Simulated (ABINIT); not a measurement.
# SnSe2 (P-3m1) in ABINIT: a series of runs, part 3 of 3

ABINIT 10.8.3 (patched build).

### Step 6. Single point, PBEsol

run.abi reads:

```
# Pseudopotentials
pp_dirpath "./"
pseudos "Sn.GGA_PBE-JTH.xml, Se.GGA_PBE-JTH.xml"

# Structure
acell 3.811 3.811 6.136 Angstrom
rprim
     1.0000000000     0.0000000000     0.0000000000
    -0.5000000000     0.8660254038     0.0000000000
     0.0000000000     0.0000000000     1.0000000000
ntypat 2
znucl 50 34
natom 3
typat 1 2 2
xcart
     0.0000000000     0.0000000000     0.0000000000
     3.6008731308     2.0789650710     8.7081149850
    -0.0000000004     4.1579301426     2.8872445157

# Plane-wave basis
ecut 16.0
pawecutdg 32.0

# k points
kptopt 1
ngkpt 6 6 4
nshiftk 1
shiftk 0.0 0.0 0.0

# Exchange and correlation
ixc -116133

# Bands and occupations
nband 17
occopt 3
tsmear 0.00183747

# SCF cycle
nstep 100
tolvrs 1.0e-9

# Output
iomode 3
prtwf 0
prtden 0
prteig 0
prtebands 0
prtvol 2
```

Potentials or basis: JTH PAW PBE v2.0.

Launch:

```console
$ abinit run.abi > log 2>&1
```

run.abo:

```text
.Version 10.8.3 of ABINIT
 Symmetries : space group P-3 m 1 (#164); Bravais hP (primitive hexag.)
================================================================================
 Values of the parameters that define the memory need of the present run
     intxc =       0    ionmov =       0      iscf =      17    lmnmax =      18
     lnmax =       6     mgfft =      45  mpssoang =       3    mqgrid =    3001
     natom =       3  nloc_mem =       2    nspden =       1   nspinor =       1
    nsppol =       1      nsym =      12    n1xccc =       1    ntypat =       2
    occopt =       3   xclevel =       2
       mpw =        1617          nfft =       32805          nkpt =          24
 PAW method is used; the additional fine FFT grid is defined by:
   mgfftf=        60    nfftf =     96000
================================================================================
================================================================================

--------------------------------------------------------------------------------
------------- Echo of variables that govern the present computation ------------
--------------------------------------------------------------------------------
 -outvars: echo values of preprocessed input variables --------
            acell      7.2017462658E+00  7.2017462658E+00  1.1595359509E+01 Bohr
              amu      1.18710000E+02  7.89600000E+01
             ecut      1.60000000E+01 Hartree
              ixc     -116133
         kptrlatt        6    0    0      0    6    0      0    0    4
          kptrlen      4.32104776E+01
            natom           3
            nband          17
            ngfft          27      27      45
          ngfftdg          40      40      60
             nkpt          24
            nstep         100
             nsym          12
           ntypat           2
           occopt           3
        pawecutdg      3.20000000E+01 Hartree
         pawxcdev           0
           prtden           0
        prtebands           0
           prteig           0
           prtvol           2
            prtwf           0
            rprim      1.0000000000E+00  0.0000000000E+00  0.0000000000E+00
                      -5.0000000000E-01  8.6602540380E-01  0.0000000000E+00
[... 453 lines left out ...]
   2.00000    2.00000    2.00000    2.00000    2.00000    2.00000    2.00000    2.00000
   2.00000    2.00000    2.00000    2.00000    2.00000    0.00000    0.00000    0.00000
   0.00000
 Total charge density [el/Bohr^3]
)     Maximum=    4.4532E+00  at reduced coord.    0.0000    0.0000    0.0000
)Next maximum=    4.1639E+00  at reduced coord.    0.9750    0.0000    0.0000
)     Minimum=   -1.0621E-02  at reduced coord.    0.3250    0.6500    0.2500
)Next minimum=   -1.0621E-02  at reduced coord.    0.3250    0.6750    0.2500
   Integrated=    2.6000E+01

--- !EnergyTerms
iteration_state     : {dtset: 1, }
comment             : Components of total free energy in Hartree
kinetic             :  1.86539354492647E+01
hartree             :  3.64782993417991E+01
xc                  : -1.93322578406915E+01
Ewald energy        : -5.60869136391538E+01
psp_core            :  4.39856430728449E+00
local_psp           : -9.52739543546184E+01
PAW spherical_terms :  2.22505363003680E+01
internal            : -8.89117904357474E+01
'-kT*entropy'       : -1.83094979880538E-06
total_energy        : -8.89117922666972E+01
total_energy_eV     : -2.41941312119153E+03
...

--- !EnergyTermsDC
iteration_state     : {dtset: 1, }
comment             : '"Double-counting" decomposition of free energy'
band_energy         : -9.17107280164341E+00
Ewald energy        : -5.60869136391538E+01
psp_core            :  4.39856430728449E+00
xc_dc               : -4.40368814776111E+01
PAW spherical_terms :  1.59845097873736E+01
internal            : -8.89117938237502E+01
'-kT*entropy'       : -1.83094979880538E-06
total_energy_dc     : -8.89117956547000E+01
total_energy_dc_eV  : -2.41941321338378E+03
...

--- !EnergyTermsWithPAWCore
iteration_state     : {dtset: 1, }
comment             : 'Components of total free energy, including PAW core contributions'
Total energy        : -1.10315393450000E+04
Total energy DC     : -1.10315393483880E+04
Total energy (eV)   : -3.00183478004531E+05
Total energy DC (eV): -3.00183478096723E+05
...

 Cartesian components of stress tensor (hartree/bohr^3)
  sigma(1 1)= -5.68769744E-05  sigma(3 2)=  0.00000000E+00
  sigma(2 2)= -5.68769747E-05  sigma(3 1)=  0.00000000E+00
  sigma(3 3)= -1.17407827E-04  sigma(2 1)=  0.00000000E+00

-Cartesian components of stress tensor (GPa)         [Pressure=  2.2670E+00 GPa]
- sigma(1 1)= -1.67337836E+00  sigma(3 2)=  0.00000000E+00
- sigma(2 2)= -1.67337837E+00  sigma(3 1)=  0.00000000E+00
- sigma(3 3)= -3.45425754E+00  sigma(2 1)=  0.00000000E+00

== END DATASET(S) ==============================================================
================================================================================

 -outvars: echo values of variables after computation  --------
            acell      7.2017462658E+00  7.2017462658E+00  1.1595359509E+01 Bohr
           etotal     -8.8911795655E+01
            fcart     -9.9703419097E-29 -6.3320175439E-28 -0.0000000000E+00
                      -3.9881367639E-28  5.7563795854E-28 -1.1691559630E-02
                       4.9851709549E-28  5.7563795854E-29  1.1691559630E-02
            rprim      1.0000000000E+00  0.0000000000E+00  0.0000000000E+00
                      -5.0000000000E-01  8.6602540380E-01  0.0000000000E+00
                       0.0000000000E+00  0.0000000000E+00  1.0000000000E+00
           strten     -5.6876974397E-05 -5.6876974698E-05 -1.1740782747E-04
                       0.0000000000E+00  0.0000000000E+00  0.0000000000E+00
           xangst      0.0000000000E+00  0.0000000000E+00  0.0000000000E+00
                       1.9055000000E+00  1.1001409380E+00  4.6081359989E+00
                       8.6150260420E-17  2.2002818759E+00  1.5278640011E+00
             xred      0.0000000000E+00  0.0000000000E+00  0.0000000000E+00
                       6.6666666667E-01  3.3333333333E-01  7.5099999983E-01
                       3.3333333333E-01  6.6666666667E-01  2.4900000017E-01
 Calculation completed.
```

What came out:

```
Free energy                                           : -2419.4132 eV
Largest force                                         : 0.601 eV/Å
Band gap on the k mesh                                : 0.75 eV, indirect (least direct gap 1.01 eV)
Valence electrons inside the program's atomic spheres : Sn 11.92; Se 3.95
```

Forces in eV/Å, atoms in the order of the input:
```
Sn   0.000  0.000  0.000
Se   0.000  0.000 -0.601
Se   0.000  0.000  0.601
```

Caveat: the cutoff is too short for stress, so the log's stress isn't used; the PAW data sets were made with another functional, which shifts forces and pressure a little; spin-orbit coupling is left out, which moves the levels of the heavy elements; this functional lacks dispersion, which binds the layers, so the pressure and a relaxed spacing across them are unreliable.

### Step 7. Summary

```tsv
level	potentials or basis	cutoff (eV)	fine-grid cutoff	gap on the mesh (eV)	pressure (GPa)	largest force (eV/Å)
PBE	PseudoDojo NC SR PBE v0.4.1 standard	1061	-	0.80	5.4	0.81
LDA	PseudoDojo NC SR LDA v0.4.1 standard	1061	-	0.66	0.6	0.49
PBE	JTH PAW PBE v2.0	599	1197.3 eV	0.83	5.6	0.78
LDA	PseudoDojo NC SR LDA v0.4 stringent	1415	-	0.69	0.8	0.48
PBEsol	JTH PAW PBE v2.0	435	870.764 eV	0.75	-	0.60
```

Alike in all rows: task single point; no spin polarisation; cell as given; k mesh 6 × 6 × 4; smearing fermi-dirac 0.05 eV.

Caveats: spin-orbit coupling is left out, which moves the levels of the heavy elements; this functional lacks dispersion, which binds the layers, so the pressure and a relaxed spacing across them are unreliable (some runs); the PAW data sets were made with another functional, which shifts forces and pressure a little (some runs).

Total energies depend on the potentials used, so only differences within one code and one set of settings carry meaning.
